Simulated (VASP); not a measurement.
# Find the fault: Sn, RPA pressure from two volumes

Sn, Im-3m (no. 229), 1 atom in the cell. PBE, RPA total energies; PAW potentials Sn_d_GW (PBE set).

The run ends normally, but its results are wrong: RPA pressure -5.38 in place of -2.50 GPa.

The input:

INCAR.step1:
```
ALGO     = Normal         # electronic algorithm
EDIFF    = 1E-8           # SCF threshold, eV
ENCUT    = 300            # plane-wave cutoff, eV
GGA      = PE             # functional
ISMEAR   = 0              # smearing method
KPAR     = 8            
LASPH    = True           # aspherical terms in the spheres
LCHARG   = False          # write CHGCAR
LREAL    = False          # projectors in reciprocal space
LWAVE    = True           # write WAVECAR
PREC     = Accurate       # precision mode
SIGMA    = 0.1            # smearing width, eV
```

INCAR.step2, as INCAR.step1 but for:
```
- ALGO = Normal
- LWAVE = True
+ AEXX = 1.0
+ AGGAC = 0.0
+ ALDAC = 0.0
+ ALGO = Eigenval
+ LHFCALC = True
+ LWAVE = False
+ NELM = 1
+ PRECFOCK = Fast
```

INCAR.step3:
```
ALGO     = ACFDT          # electronic algorithm
EDIFF    = 1E-8           # SCF threshold, eV
ENCUT    = 300            # plane-wave cutoff, eV
GGA      = PE             # functional
ISMEAR   = 0              # smearing method
LASPH    = True           # aspherical terms in the spheres
LCHARG   = False          # write CHGCAR
LOPTICS  = True           # frequency-dependent dielectric function
LREAL    = False          # projectors in reciprocal space
LWAVE    = False          # write WAVECAR
NOMEGA   = 16             # frequency points
PREC     = Accurate       # precision mode
PRECFOCK = Fast         
SIGMA    = 0.1            # smearing width, eV
```

KPOINTS:
```
Automatic mesh
0
Gamma
  4 4 4
  0 0 0
```

POSCAR.step1:
```
Sn
1.0
   -1.8755126135      1.8755126135      1.8755126135
    1.8755126135     -1.8755126135      1.8755126135
    1.8755126135      1.8755126135     -1.8755126135
Sn
1
Direct
    0.0000000000      0.0000000000      0.0000000000
```

POSCAR.step4:
```
Sn
1.0
   -1.9134119682      1.9134119682      1.9134119682
    1.9134119682     -1.9134119682      1.9134119682
    1.9134119682      1.9134119682     -1.9134119682
Sn
1
Direct
    0.0000000000      0.0000000000      0.0000000000
```

Commands (each step's output is kept before the next begins):
```
cat potpaw_PBE.64/Sn_d_GW/POTCAR > POTCAR
cp INCAR.step1 INCAR
cp POSCAR.step1 POSCAR
mpirun -np 8 vasp_std > vasp.out
cp INCAR.step2 INCAR
mpirun -np 8 vasp_std > vasp.out
rm WAVECAR CHG
cp INCAR.step3 INCAR
mpirun -np 8 vasp_std > vasp.out
rm WAVECAR CHG
cp INCAR.step1 INCAR
cp POSCAR.step4 POSCAR
mpirun -np 8 vasp_std > vasp.out
cp INCAR.step2 INCAR
mpirun -np 8 vasp_std > vasp.out
rm WAVECAR CHG
cp INCAR.step3 INCAR
mpirun -np 8 vasp_std > vasp.out
```

## Answer

Cause: long-wave term switched on for a metal.

Changes that mend it:
```
(steps 3 and 6)
- LOPTICS = True
```

The working inputs serve as the yardstick here. Their own meshes and cutoffs needn't be converged.

Cost: 3 timed runs behind this took 67 s to 53 min of wall time each, on 8 MPI ranks of Intel Xeon 6975P-C (Granite Rapids). Of these: PBE relaxation, 53 min. The hosts were shared with other jobs.
